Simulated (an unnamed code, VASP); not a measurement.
TePt in VASP and in the unnamed code

```
CELL_PARAMETERS angstrom
1.98157 1.14406 6.66103
-1.98157 1.14406 6.66103
0.00000 -2.28812 6.66103
ATOMIC_POSITIONS crystal
Te 0.59800 0.59800 0.59800
Te 0.40200 0.40200 0.40200
Pt 0.87033 0.87033 0.87033
Pt 0.12967 0.12967 0.12967
```

Alike in both runs: task single point; functional PBE; k mesh 11 × 11 × 11; occupations fermi-dirac, width 0.08 eV; no spin polarisation.

```csv
,VASP,unnamed code
version,VASP 6.6.1,unnamed code
potentials or method,"VASP PAW PBE potentials, release 64 (Te, Pt), cutoff 520 eV","all-electron LAPW, scalar-relativistic"
```

|  | VASP | unnamed code | unnamed code less VASP |
| --- | --- | --- | --- |
| pressure (GPa) | 4.7 | 5.0 | +0.31 |
| largest component of the traceless stress (GPa) | 0.60 | 0.67 | +0.068 |
| rms of the force components (eV/Å) | 0.147 | 0.158 | +0.0107 |

Atom by atom the forces differ by 0.011 eV/Å (rms over components). The unnamed code ran all-electron here, so the differences hold the error of VASP's frozen core and of both bases.

Spin-orbit coupling is left out, which matters for the levels of Pt, Te.
